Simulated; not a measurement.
# In2Se3 (P-1): reference runs

How does In2Se3 come out in PBEsol? The cell is run as given.

Program: an electronic-structure code. These are calculated values, not measurements. Logs are shortened: lines on timing, memory, paths and dates and some standing lists are left out, and cuts for length are marked.

### 1 The crystal as given

The typed cell holds 5 atoms: a = 3.975 Å, b = 3.976 Å, c = 9.864 Å, α = 89.81°, β = 89.90°, γ = 60.03°.

The cell comes from a database or a generator and needn't be the stable form of this composition.

### 2 Single point, PBEsol

Contents of input.yaml:

```yaml
crystal:
  lattice:
    - [3.9754087609, 0.0, 0.0]
    - [1.986098734, 3.4440312671, 0.0]
    - [0.0164400351, 0.028333768, 9.864078364]
  atoms:
    - { symbol: In, position: [0.66684806, 0.66583123, 0.1896293] }
    - { symbol: In, position: [0.33315194, 0.33416877, 0.8103707] }
    - { symbol: Se, position: [0.6665612, 0.66881569, 0.67634528] }
    - { symbol: Se, position: [0.3334388, 0.33118431, 0.32365472] }
    - { symbol: Se, position: [0.0, 0.0, 0.0] }
kpoints:
  mp_grid: { grid: [8, 8, 3] }
scf:
  occupations: { method: fermi_dirac, width: 0.05 }
hamiltonian:
  xc: pbesol
  pseudopotentials: { kind: all_electron, lapw: { basis_error: 0.001 } }
output:
  forces: true
  stress: true
  eigenvalues: true
  populations: true
```

Potentials or basis: all-electron LAPW, scalar-relativistic.

On the command line:

```
$ dft run input.yaml --threads 4 --pin off --max-ram 12288MiB --backend cpu --events-out ev --progress --plain --runs-dir out
```

The program printed:

```text
Warning: RAYON_NUM_THREADS=4 ignored (pool sized by the plan → 4); use --threads N
In: projections on atomic orbitals take those of the free atom 1s2 2s2 2p6 3s2 3p6 3d10 4s2 4p6 4d10 5s2 5p1, of charge +0.00 (hamiltonian.pseudopotentials.projection_atoms)
Se: projections on atomic orbitals take those of the free atom 1s2 2s2 2p6 3s2 3p6 3d10 4s2 4p4, of charge +0.00 (hamiltonian.pseudopotentials.projection_atoms)
LAPW: plane waves up to 8.402 Å⁻¹, error target 1.0e-3 eV per atom; small_component_spin mean_spin; Se in spheres of 1.272 Å, 24 of its electrons in bands, Dirac shells []; In in spheres of 1.377 Å, 21 of its electrons in bands, Dirac shells [] (how accurate: hamiltonian.pseudopotentials.lapw.basis_error, Limitations)
Engine: dft, x86_64-unknown-linux-gnu
Pseudopotentials: kind: all_electron
Pseudopotential: In, LAPW, valence charge 21, lapw/all_electron/scalar/gaussian/In, Koelling and Harmon's equation, gaussian nucleus
Pseudopotential: Se, LAPW, valence charge 24, lapw/all_electron/scalar/gaussian/Se, Koelling and Harmon's equation, gaussian nucleus
Functional definition: PBEsol
  exchange = pbesol_x
  correlation = pbesol_c
Crystal: 5 atoms, lattice volume = 135.053 Å³
Basis set: ecut = 268.9892600793506 eV, 1367 PW (Γ), exchange–correlation at level 2
Bands: 69, of which v1, the nominal top of the filled ones, is band 57 counted from 1 (56 counted from 0)
Symmetry: 2 space group operations
Space group: P-1 (ITA 2), of the structure as read, at distance tolerance 5.1e-5 Å
k-points: 98 of 192
Non-local potential: In, projectors of the file, none
Non-local potential: Se, projectors of the file, none
Initial density: superposition of atomic densities (chi_scale 0.1, normalization cell, long waves kept (reshape's long-wave potential 0.99 eV rms))
Initial wavefunctions: plane waves of lowest kinetic energy (no species holds an atomic orbital)
Functional: x = pbesol(κ = 0.804, μ = 0.12345679012345678), c = pbesol(β = 0.046)
iter 1 solved again at ethr=1.69e-3 eV; its pass at ethr=1.00e-1 eV (dr2=1.92e0 eV) is discarded
SCF iter   1: F=—  HF=-518192.587063 eV  |F-HF|=—  |Δ(HF+E_count)|=         —  Δρ=2.65e-2  dr2=1.92e0  ethr=1.69e-3  ⟨swp⟩=2.0  Hψ=42693  notcnv=0
preconditioner: auto → Resta (q_TF=auto, 2.652 Å⁻¹)  ε∞=3.1  [insulator: Δε(μ)=0.744 eV  Ē_g=14.667 eV  σ=0.050 eV  W_gap=1.00  n_scr=50 (ndim 8)  ℏωp=21.2 eV  f_vac=0.156  D(μ)=0.00/eV (n_scr^D=0)  ε∞_Penn≈3.1]
SCF iter   2: F=—  HF=-518191.979143 eV  |F-HF|=—  |Δ(HF+E_count)|=   6.08e-1  Δρ=1.15e-2  dr2=3.19e-1  ethr=1.69e-3  ⟨swp⟩=2.2  Hψ=20700  notcnv=0
SCF iter   3: F=—  HF=-518191.918403 eV  |F-HF|=—  |Δ(HF+E_count)|=   6.07e-2  Δρ=5.95e-3  dr2=8.51e-2  ethr=2.80e-4  ⟨swp⟩=2.0  Hψ=20671  notcnv=0
SCF iter   4: F=—  HF=-518191.906711 eV  |F-HF|=—  |Δ(HF+E_count)|=         —  Δρ=1.68e-3  dr2=1.07e-2  ethr=7.46e-5  ⟨swp⟩=2.0  Hψ=19743  notcnv=0
the basis was enlarged: its passes take 527.1 KiB over the memory plan, 4 of 4 planned eigensolver slots
iter 5 solved again at ethr=6.21e-7 eV; its pass at ethr=9.41e-6 eV (dr2=7.07e-4 eV) is discarded
SCF iter   5: F=—  HF=-518191.907133 eV  |F-HF|=—  |Δ(HF+E_count)|=   4.22e-4  Δρ=4.95e-4  dr2=7.07e-4  ethr=6.21e-7  ⟨swp⟩=2.0  Hψ=33245  notcnv=0
SCF iter   6: F=—  HF=-518191.906993 eV  |F-HF|=—  |Δ(HF+E_count)|=   1.40e-4  Δρ=2.04e-4  dr2=8.86e-5  ethr=6.20e-7  ⟨swp⟩=2.1  Hψ=19520  notcnv=0
SCF iter   7: F=—  HF=-518191.907075 eV  |F-HF|=—  |Δ(HF+E_count)|=   8.24e-5  Δρ=7.98e-5  dr2=1.52e-5  ethr=7.77e-8  ⟨swp⟩=3.0  Hψ=20067  notcnv=0
SCF iter   8: F=—  HF=-518191.907109 eV  |F-HF|=—  |Δ(HF+E_count)|=   3.37e-5  Δρ=2.59e-5  dr2=1.93e-6  ethr=1.33e-8  ⟨swp⟩=3.0  Hψ=20428  notcnv=0
SCF iter   9: F=—  HF=-518191.907113 eV  |F-HF|=—  |Δ(HF+E_count)|=   3.97e-6  Δρ=9.10e-6  dr2=2.29e-7  ethr=1.70e-9  ⟨swp⟩=3.0  Hψ=20558  notcnv=0
SCF iter  10: F=-518191.907114 eV  HF=-518191.907114 eV  |F-HF|=1.22e-7  |Δ(HF+E_count)|=   5.74e-7  Δρ=4.65e-6  dr2=5.49e-8  ethr=2.01e-10  ⟨swp⟩=3.0  Hψ=20416  notcnv=0
SCF 1 converged in 10 iterations: F = -518191.907114 eV  dr2 = 5.49e-8
SCF converged after 10 iterations
Free energy (F): -518191.907114 eV
Harris-Foulkes:  -518191.907114 eV  (|F-HF|=1.22e-7)
Internal energy: -518191.903440 eV  (E = F + TS)
E sigma→0 (E₀):  -518191.905277 eV
Entropy (-TS):   -0.003674 eV (-0.735 meV/atom)
Fermi energy:    8.714036 eV
--- Per-component energies (eV) ---
  E_band       = -6018.005257
  E_kinetic    = 538714.995176
  E_xc         = -15609.899753
  E_electrostatic = -1041296.998863  (all electrons and nuclei)
  E_smearing   = -0.003674  (= −TS)
  E_closure    = 0.000000  (closes the sum)
  E_atoms      = -518172.091679  (free atoms, spherical and without spin; not in F)
  Σ components = -518191.907114   (vs F -518191.907114, Δ=0.00e0)
  Basis errors (estimates in eV, not in F): energy 4.4e-4 per atom: plane waves 4.0e-4 (2.3e-4 summed), levels above the bands 6.6e-81, relativity 2.4e-8, radial functions 4.1e-5, core shells 2.2e-7; eigenvalues (radial functions only) 1.0e-6; not estimated: angular momenta, meshes, grids; target (lapw.basis_error) 1.0e-3; muffin-tin radii Se 1.272 Å, In 1.377 Å
--- Forces (eV/Å), atoms counted from 1 ---
  atom   1  In    -0.00264026    -0.00329673    -0.12678762
  atom   2  In     0.00264026     0.00329673     0.12678762
  atom   3  Se    -0.00121526    -0.00151403    -0.01013204
  atom   4  Se     0.00121526     0.00151403     0.01013204
  atom   5  Se     0.00000000     0.00000000     0.00000000
  max |Σ_I F_I| component: 0.00e0 eV/Å
--- Stress (GPa, compression-positive) ---
       -1.074118       0.005840      -0.003713
        0.005840      -1.075329      -0.005907
       -0.003713      -0.005907      -0.835613
  P = ⅓ Tr σ = -0.9950 GPa (-9.950 kbar)
--- Band table (eV; the first three rows and the last of 98) ---
  k-point 0: bands = ["-198.0423", "-197.8950", "-197.8950", "-137.7127", "-137.7122", "-137.6952", "-137.5699", "-137.5699", "-137.5698", "-137.5698", "-137.5384", "-137.5384", "-106.0325", "-106.0325", "-64.5816", "-64.5815", "-64.5532", "-64.5532", "-64.5532", "-64.5532", "-38.1474", "-38.1472", "-38.1362", "-38.1358", "-38.1307", "-38.0114", "-38.0114", "-38.0114", "-38.0114", "-37.9860", "-37.9860", "-37.9859", "-37.9859", "-37.9762", "-37.9761", "-5.3309", "-5.3308", "-5.3189", "-5.3187", "-5.3080", "-5.3074", "-5.2233", "-5.2233", "-5.2127", "-5.2126", "-4.4801", "-3.8687", "-3.4098", "3.4497", "5.0784", "8.0751", "8.0806", "8.2258", "8.2336", "8.4261", "8.4283", "8.4310", "9.5186", "11.4339", "11.7018", "13.6368", "13.6421", "14.2660", "14.7784", "14.7859", "16.6694", "17.0285", "17.0687", "17.0716"]
  k-point 1: bands = ["-198.0423", "-197.8950", "-197.8950", "-137.7127", "-137.7122", "-137.6952", "-137.5699", "-137.5699", "-137.5698", "-137.5698", "-137.5384", "-137.5384", "-106.0325", "-106.0325", "-64.5816", "-64.5815", "-64.5532", "-64.5532", "-64.5532", "-64.5532", "-38.1473", "-38.1472", "-38.1362", "-38.1358", "-38.1307", "-38.0114", "-38.0114", "-38.0114", "-38.0114", "-37.9860", "-37.9859", "-37.9859", "-37.9859", "-37.9762", "-37.9761", "-5.3310", "-5.3309", "-5.3188", "-5.3186", "-5.3083", "-5.3073", "-5.2233", "-5.2233", "-5.2127", "-5.2126", "-4.4475", "-3.9631", "-3.3405", "3.2990", "5.4628", "7.7092", "8.0547", "8.0581", "8.2842", "8.2883", "8.3914", "8.3960", "10.2890", "11.2225", "11.6470", "13.5970", "13.6004", "14.3434", "14.8661", "14.8757", "16.4189", "16.6299", "17.1504", "17.1550"]
  k-point 2: bands = ["-198.0423", "-197.8950", "-197.8950", "-137.7127", "-137.7122", "-137.6952", "-137.5699", "-137.5699", "-137.5698", "-137.5698", "-137.5384", "-137.5384", "-106.0325", "-106.0325", "-64.5816", "-64.5815", "-64.5533", "-64.5533", "-64.5532", "-64.5532", "-38.1473", "-38.1472", "-38.1362", "-38.1358", "-38.1307", "-38.0114", "-38.0114", "-38.0114", "-38.0114", "-37.9860", "-37.9860", "-37.9859", "-37.9859", "-37.9761", "-37.9761", "-5.4156", "-5.3924", "-5.3235", "-5.3119", "-5.2776", "-5.2759", "-5.2284", "-5.2203", "-5.2195", "-5.2089", "-4.3611", "-3.7183", "-3.2589", "3.5255", "4.9392", "7.1636", "7.3053", "7.6607", "7.7994", "8.1295", "8.4661", "8.4695", "10.4785", "11.5280", "12.4753", "13.2393", "13.9477", "14.0708", "15.0977", "15.2588", "16.1139", "16.6356", "17.2470", "17.3619"]
  k-point 97: bands = ["-198.0423", "-197.8950", "-197.8950", "-137.7127", "-137.7122", "-137.6952", "-137.5699", "-137.5699", "-137.5698", "-137.5698", "-137.5384", "-137.5384", "-106.0325", "-106.0325", "-64.5815", "-64.5815", "-64.5536", "-64.5536", "-64.5533", "-64.5533", "-38.1473", "-38.1469", "-38.1363", "-38.1359", "-38.1305", "-38.0114", "-38.0114", "-38.0111", "-38.0111", "-37.9860", "-37.9860", "-37.9859", "-37.9859", "-37.9760", "-37.9760", "-5.7245", "-5.6238", "-5.3106", "-5.2897", "-5.2787", "-5.2567", "-5.2100", "-5.1909", "-5.1690", "-5.1649", "-3.3563", "-2.7783", "-2.4944", "2.7394", "3.6028", "4.5279", "6.4268", "6.5079", "6.5319", "7.1820", "8.3044", "8.3271", "9.0410", "11.1193", "12.2185", "13.9642", "14.3406", "14.3996", "14.5982", "16.5363", "16.6326", "17.0084", "18.8571", "19.1485"]
--- Löwdin populations: 5 sites ---
  site symbol       q [e]
     0     In     48.6976
     1     In     48.6976
     2     Se     34.1356
     3     Se     34.1356
     4     Se     34.2052
  spilling = 0.000642 (of n_electrons = 200.000000)
```

Run time: 71 s. Hardware: 4 threads of Intel Xeon Platinum 8488C (Sapphire Rapids), shared host; peak memory 1.5 GiB.

What came out:

* Free energy: -518191.9071 eV
* Pressure: -1.0 GPa
* Largest force: 0.127 eV/Å
* Band gap on the k mesh: 0.17 eV, indirect (least direct gap 0.52 eV)
* Loewdin charges: In +0.30; Se -0.14, -0.21 e

Forces in eV/Å, atoms in the order of the input:
```
In  -0.003 -0.003 -0.127
In   0.003  0.003  0.127
Se  -0.001 -0.002 -0.010
Se   0.001  0.002  0.010
Se   0.000  0.000  0.000
```

Caveat: spin-orbit coupling is left out, which moves the levels of the heavy elements; an odd mesh through Γ misses points on the zone boundary, where band edges often lie.
